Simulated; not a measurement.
AgAu: the effect of functional

Crystal: AgAu.

```
CELL_PARAMETERS angstrom
1.48618 0.85804 4.82342
-1.48618 0.85804 4.82342
0.00000 -1.71609 4.82342
ATOMIC_POSITIONS crystal
Au 0.50000 0.50000 0.50000
Ag 0.00000 0.00000 0.00000
```

The cell comes from a database or a generator and needn't be the stable form of this composition.

The cell isn't the ideal one: volume scaled by 1.06.

Alike in all runs:

* Program: an electronic-structure code
* Task: single point
* Potentials or basis: all-electron LAPW, scalar-relativistic
* Cutoff: 231 eV (chosen from the basis error)
* Basis error allowed: 0.001 eV/atom
* k mesh: 11 × 11 × 11
* Occupations: fermi-dirac, width 0.05 eV
* Spin: no spin polarisation

```tsv
functional	pressure (GPa)
LDA	?
PBEsol	-10.5
r2SCAN	-6.5
```

Problem. What does the run with functional LDA give?

Solution. Pressure -14.6 GPa.

Cost: 3 timed runs behind this (inputs of 2 atoms) took 1.7 to 2.2 min of wall time each, on one thread of Intel Xeon at 2.5 GHz (Skylake/Cascade Lake). The hosts were shared, so the times are rough. The program was a development build.
